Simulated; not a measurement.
Runs of the program on LiF (Griceite). It takes space group Fm-3m (No. 225, cubic). The conventional cell has a = 4.028 Å, b = 4.028 Å, c = 4.028 Å, α = 90.00°, β = 90.00°, γ = 90.00°. F (site symmetry m-3m) has 6 Li at 2.01 Å as nearest neighbours. Li (site symmetry m-3m) has 6 F at 2.01 Å as nearest neighbours.

| task | level | potentials or basis | k mesh | cutoff (eV) | basis error allowed | gap on the mesh (eV) | pressure (GPa) | V0 of scaled cells (Å³/atom) | B0 (GPa) |
| --- | --- | --- | --- | --- | --- | --- | --- | --- | --- |
| single point | PBE0 | all-electron PAW datasets made for the crystal | 8 × 8 × 8 | 430 | - | 12.13 | -1.2 | - | - |
| equation of state | r2SCAN | all-electron LAPW, scalar-relativistic | 11 × 11 × 11 | - | 0.001 eV/atom | - | - | 7.94 | (b) |
| band structure | r2SCAN | all-electron LAPW, scalar-relativistic | 11 × 11 × 11 | 288 | 0.001 eV/atom | 10.06 | -2.1 | - | - |
| single point | HSE06 | all-electron PAW datasets made for the crystal | 8 × 8 × 8 | 430 | - | 11.37 | (a) | - | - |
| band structure | LDA | all-electron LAPW, scalar-relativistic | 11 × 11 × 11 | 286 | 0.001 eV/atom | 8.82 | -6.4 | - | - |
| equation of state | PBEsol | all-electron LAPW, scalar-relativistic | 11 × 11 × 11 | - | 0.001 eV/atom | - | - | 8.03 | 73 |
| band structure | PBEsol | all-electron LAPW, scalar-relativistic | 11 × 11 × 11 | 287 | 0.001 eV/atom | 8.90 | -1.2 | - | - |

Alike in all rows: no spin polarisation; cell as given; smearing fermi-dirac 0.05 eV.

Estimate the missing entries.

(a) -1.0; (b) 78.

A k mesh can miss the band edges.

Runs at the PBE level aren't shown here.

Wall-clock times with 2 atoms in the input: PBEsol band structure, 4.5 s; r2SCAN band structure, 7.9 s; LDA band structure, 10 s; PBEsol equation of state, 31 s; r2SCAN equation of state, 41 s; HSE06 single point, 3.1 min; PBE0 single point, 3.5 min. They ran on one thread of AMD EPYC 7R43 (Zen 3). This isn't a like-for-like benchmark. The hosts were shared with other jobs. The program was a development build.
